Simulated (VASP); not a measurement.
Runs of VASP 6.6.1 on HfS2. Symmetry: P-3m1, No. 164, trigonal system. Conventional cell: a = 3.640 Å, b = 3.640 Å, c = 6.056 Å, α = 90.00°, β = 90.00°, γ = 120.00°. Hf (site symmetry -3m) is surrounded by 6 S at 2.54 Å. S (site symmetry 3m) is surrounded by 3 Hf at 2.54 Å. The cell is a database's computed one.

| task | level | potentials or basis | spin | cell | k mesh | cutoff (eV) | gap on the mesh (eV) | pressure (GPa) | relaxed volume (Å³/atom) | largest force (eV/Å) |
| --- | --- | --- | --- | --- | --- | --- | --- | --- | --- | --- |
| band structure | PBEsol | VASP PAW PBE potentials, release 64 (Hf_pv, S) | off | as given | 8 × 8 × 5 | 520 | (b) | -1.9 | - | 0.07 |
| band structure | LDA | VASP PAW LDA potentials, release 64 (Hf_pv, S) | off | as given | 8 × 8 × 5 | 520 | (c) | -4.2 | - | (a) |
| relaxation of cell and atoms | LDA | VASP PAW LDA potentials, release 64 (Hf_pv, S) | off | relaxed | 8 × 8 × 5 | 600 | 0.66 | 0.0 | 20.74 | - |
| relaxation of cell and atoms | PBEsol | VASP PAW PBE potentials, release 64 (Hf_pv, S) | off | relaxed | 8 × 8 × 5 | 600 | 0.97 | 0.0 | 22.04 | 0.01 |

Alike in all rows: smearing fermi-dirac 0.05 eV.

**Question.** Fill in the values left out.

**Answer.** (a) 0.25; (b) 1.13; (c) 1.06.

Caveats: spin-orbit coupling is left out, which moves the levels of the heavy elements; the PAW data sets were made with another functional, which shifts forces and pressure a little (some runs); this functional lacks dispersion, which binds the layers, so the pressure and a relaxed spacing across them are unreliable (some runs); an odd mesh through Γ misses points on the zone boundary, where band edges often lie (some runs).

A k mesh can miss the band edges, and the runs leave out spin-orbit coupling on Hf.

Runs at the PBE level aren't shown here.

Wall times with 3 atoms in the input: LDA band structure, 75 s; PBEsol band structure, 2.3 min; PBEsol cell relaxation, 7.2 min; LDA cell relaxation, 10 min. They ran on one MPI rank of Intel Xeon Platinum 8488C (Sapphire Rapids). Launch command: `mpirun -np 1 vasp_std > vasp.out`. This isn't a like-for-like benchmark. The hosts were shared with other jobs.
